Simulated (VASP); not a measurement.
Wanted: the native input for a VASP 6.6.1 run.

```yaml
Task: single point
Functional: PBE
Dispersion: D3(BJ)
Potentials_or_basis: VASP PAW PBE potentials, release 64 (Ge_d, Se)
Cutoff: 520 eV
k_mesh: 7 × 6 × 1
Occupations: gaussian, width 0.03 eV
Spin: no spin polarisation
Dipole_correction: yes
Further_INCAR_settings: ALGO = Fast; EDIFF = 1e-06; NBANDS = 72
```

The structure of GeSe lies in POSCAR:

```
GeSe
1.0
    3.8827660000      0.0000000000      0.0000000000
    0.0000000000      4.4200470000      0.0000000000
    0.0000000000      0.0000000000     28.7422258900
Ge Se
6 6
Direct
    0.2500000000      0.1124840000      0.2609401200
    0.7500000000      0.6124840000      0.3575450300
    0.2500000000      0.3875160000      0.4516975500
    0.7500000000      0.8875160000      0.5483024500
    0.2500000000      0.1124840000      0.6424549700
    0.7500000000      0.6124840000      0.7390598800
    0.7500000000      0.5018590000      0.2692239600
    0.2500000000      0.0018590000      0.3492611900
    0.7500000000      0.9981410000      0.4599813800
    0.2500000000      0.4981410000      0.5400186200
    0.7500000000      0.5018590000      0.6507388100
    0.2500000000      0.0018590000      0.7307760400
```

The input as run:

INCAR

```
  PREC = Accurate
  ENCUT = 520
  EDIFF = 1E-6
  ISMEAR = 0
  SIGMA = 0.03
  LREAL = F
  LASPH = T
  NELM = 80
  ALGO = Fast
  ISIF = 2
  LWAVE = F
  LCHARG = F
  LDIPOL = T
  IDIPOL = 3
  DIPOL = 0.5 0.5 0.500
  GGA = PE
  IVDW = 12
  NBANDS = 72
  LVHAR = T
  LVACPOTAV = T
  ICORELEVEL = 1
  KPAR = 4
```

KPOINTS

```
Automatic mesh
0
Gamma
  7 6 1
```

Potentials or basis: VASP PAW PBE potentials, release 64 (Ge_d, Se).

Command:

```bash
$ cat potpaw_PBE.64/Ge_d/POTCAR potpaw_PBE.64/Se/POTCAR > POTCAR
$ mpirun -np 4 vasp_std > vasp.out
```

It gave:

```yaml
Largest_force: 0.280 eV/Å
Band_gap_on_the_k_mesh: 0.99 eV, indirect (least direct gap 1.08 eV)
Dispersion_energy_per_atom: -0.314 eV
Ionisation_potential_of_the_upper_face: 4.63 eV
```

It took 4.9 min on 4 MPI ranks on Intel(R) Xeon(R) 6975P-C (Granite Rapids) (shared host), peak memory 0.76 GiB a rank.
